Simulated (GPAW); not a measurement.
Ir:

```xyz
1
Lattice="0.0000 1.9156 1.9156 1.9156 0.0000 1.9156 1.9156 1.9156 0.0000" Properties=species:S:1:pos:R:3 pbc="T T T"
Ir    0.0000    0.0000    0.0000
```

- Program: GPAW 26.7.0
- Task: relaxation of cell and atoms
- Functional: PBEsol
- Dispersion: D3(BJ)
- Potentials or basis: PAW data sets generated in the run's folder for this functional
- Cutoff: 600 eV
- Basis: pw
- k mesh: 12 × 12 × 12
- Occupations: fermi-dirac, width 0.05 eV
- Spin: no spin polarisation

At the start: pressure -10.2 GPa; volume 14.06 Å³/atom.

How do energy, volume and symmetry change on relaxing?

Over 3 steps the energy falls by 11.7 meV/atom and the volume is 13.70 Å³/atom (-2.6 %); space group Fm-3m (No. 225, to 0.05 Å).

The path:
| step | energy change (eV) | largest force (eV/Å) | pressure (GPa) | volume (Å³) |
| --- | --- | --- | --- | --- |
| 1 | 0.0000 | 0.0000 | -10.23 | 14.06 |
| 2 | -0.0090 | 0.0000 | 5.15 | 13.53 |
| 3 | -0.0117 | 0.0000 | -0.20 | 13.70 |

Final structure:
```cif
data_structure
_symmetry_space_group_name_H-M 'P 1'
_symmetry_Int_Tables_number 1
_cell_length_a 2.6858
_cell_length_b 2.6858
_cell_length_c 2.6858
_cell_angle_alpha 60.000
_cell_angle_beta 60.000
_cell_angle_gamma 60.000
_cell_volume 13.70
loop_
_atom_site_label
_atom_site_type_symbol
_atom_site_fract_x
_atom_site_fract_y
_atom_site_fract_z
_atom_site_occupancy
Ir1 Ir 0.00000 0.00000 0.00000 1
```

Caveat: the real-space grid changes only in steps as the cell moves; pairwise dispersion overbinds metals, which lowers pressure and volume.

The PBEsol+D3(BJ) cell relaxation behind this took 18 s (wall time) on one thread of AMD EPYC 9R45 (Zen 5). The host was shared with other jobs.
